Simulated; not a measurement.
Runs of the program on EuGe3Pt. The structure is tetragonal, space group I4mm (No. 107). The conventional cell has a = 4.463 Å, b = 4.463 Å, c = 10.062 Å, α = 90.00°, β = 90.00°, γ = 90.00°. Pt (site symmetry 4mm) is surrounded by 5 Ge at 2.45 to 2.49 Å. Eu (site symmetry 4mm) has 12 Ge at 3.30 to 3.41 Å and 5 Pt at 3.49 to 3.55 Å as nearest neighbours. Ge (site symmetry 2mm) has 2 Pt at 2.49 Å and 2 Ge at 2.68 Å as nearest neighbours. Ge (site symmetry 4mm) has 1 Pt at 2.45 Å and 4 Ge at 2.68 Å as nearest neighbours.

| task | level | spin | cell | k mesh | points for each segment of the path | gap on the mesh (eV) | pressure (GPa) | moment (μB) | relaxed volume (Å³/atom) | largest force (eV/Å) |
| --- | --- | --- | --- | --- | --- | --- | --- | --- | --- | --- |
| band structure | LDA | collinear, ferromagnetic start | as given | 8 × 8 × 8 | 14 | none | -4.6 | 6.77 | - | 0.17 |
| band structure | LDA | non-collinear, ferromagnetic start, SOC | as given | 6 × 6 × 6 | 14 | none | -4.8 | 6.71 | - | (a) |
| relaxation of cell and atoms | LDA | collinear, ferromagnetic start | relaxed | 8 × 8 × 8 | - | - | 0.0 | (b) | 19.10 | - |
| relaxation of cell and atoms | revPBE+D3(BJ) | collinear, ferromagnetic start | relaxed | 8 × 8 × 8 | - | - | 0.0 | 6.77 | 19.52 | - |
| relaxation of cell and atoms | BLYP+D3(BJ) | collinear, ferromagnetic start | relaxed | 8 × 8 × 8 | - | - | 0.0 | 6.78 | 20.07 | - |

Alike in all rows: potentials or basis built-in PAW; cutoff (eV) 420; smearing fermi-dirac 0.05 eV.

Q: Fill in the values left out.

A: (a) 0.19; (b) 6.75.

Caveats: without U or exact exchange the f levels are misplaced, which can close gaps and shift moments and volumes; the PAW data sets come from PBE, with cores solved anew for the run's functional, which leaves a small shift of forces and pressure; the plane-wave basis is chosen anew once the cell has moved, so the energies of steps on either side of that aren't comparable (some runs); spin-orbit coupling is left out, which moves the levels of the heavy elements (some runs); the thresholds are loose for stress (some runs).

A k mesh can miss the band edges, and rows without SOC leave out spin-orbit coupling on Eu, Ge, Pt.

A gap of «none» marks a metal or a gap under the smearing width.

Wall time of the runs with 5 atoms in the input: BLYP+D3(BJ) cell relaxation, 51 s; revPBE+D3(BJ) cell relaxation, 54 s; LDA band structure, 98 s; LDA cell relaxation, 2.8 min; LDA band structure with spin-orbit coupling, 15 min. They ran on 2 threads of AMD EPYC 9R45 (Zen 5) or Intel Xeon Platinum 8175M (Skylake/Cascade Lake). Launch command: `dft run input.yaml --threads 2 --pin off --max-ram 5632MiB --backend cpu --events-out ev --progress --plain --runs-dir out`. This isn't a like-for-like benchmark. The hosts were shared, so the times are rough. The program was a development build.
